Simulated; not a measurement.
# Does SnTe2Pb in R-3m form from TePb and SnTe?

Plane-wave DFT with scalar-relativistic PAW potentials, cutoff 420 eV, Γ-centred meshes chosen by cell and gap, Gaussian smearing with energies taken to zero width. Every cell was relaxed (cell and atoms) in a run of its own, within the symmetry of its start. Functional: PBEsol.

The ternary relaxed to R-3m, 4 atoms in the computed cell, a = 4.500 Å, c = 22.079 Å; sites (symmetry × multiplicity) Sn -3m × 3, Te 3m × 6, Pb -3m × 3.

Total energies hold large constants for each element; a whole number of eV per atom of each element is taken off below, which cancels in a balanced reaction.

| compound | lowest structure computed | structures tried | V (Å³/atom) | gap on mesh (eV) | E (eV per formula unit, common shift removed) |
| --- | --- | --- | --- | --- | --- |
| SnTe2Pb | R-3m | 1 | 32.26 | 0.25 | -0.0269 |
| TePb | Fm-3m | 2 | 33.43 | 0.65 | -0.1897 |
| SnTe | Fm-3m | 2 | 31.07 | 0.16 | 0.1509 |

Q: Balance the reaction and work out its energy at 0 K.

A: The balance is TePb + SnTe → SnTe2Pb. ΔE = 0.012 eV per formula unit, 3.0 meV/atom, and the volume changes by 0.0 %. This form of the ternary lies above these binaries, so at 0 K it is at best metastable, by at least this much: a few tens of meV per atom are within reach of entropy at synthesis temperatures (k_BT is 86 meV at 1000 K), though mixing entropy favours a disordered solid solution, not this ordered cell. Against the elements it is bound by 0.32 eV/atom, many times the size of this reaction energy: the binaries together are bound more strongly still, and stability is decided by the small difference. A lower form of a binary that wasn't tried would raise the value, and a lower form of the ternary would lower it.

Spin-orbit coupling is left out, which matters for the bands of heavy elements. An odd mesh misses points on the zone edge, so a gap read on it can be too wide. For Tl, Pb and Bi spin-orbit coupling shifts energies too.

Timing: 6 timed runs behind this took 1.5 to 24 s of wall time each (median 6.2 s), on 1 to 4 threads of AMD EPYC 7B13 (Zen 3) or Intel Xeon 6975P-C (Granite Rapids), where recorded. Some hosts were shared, and the program was a development build.
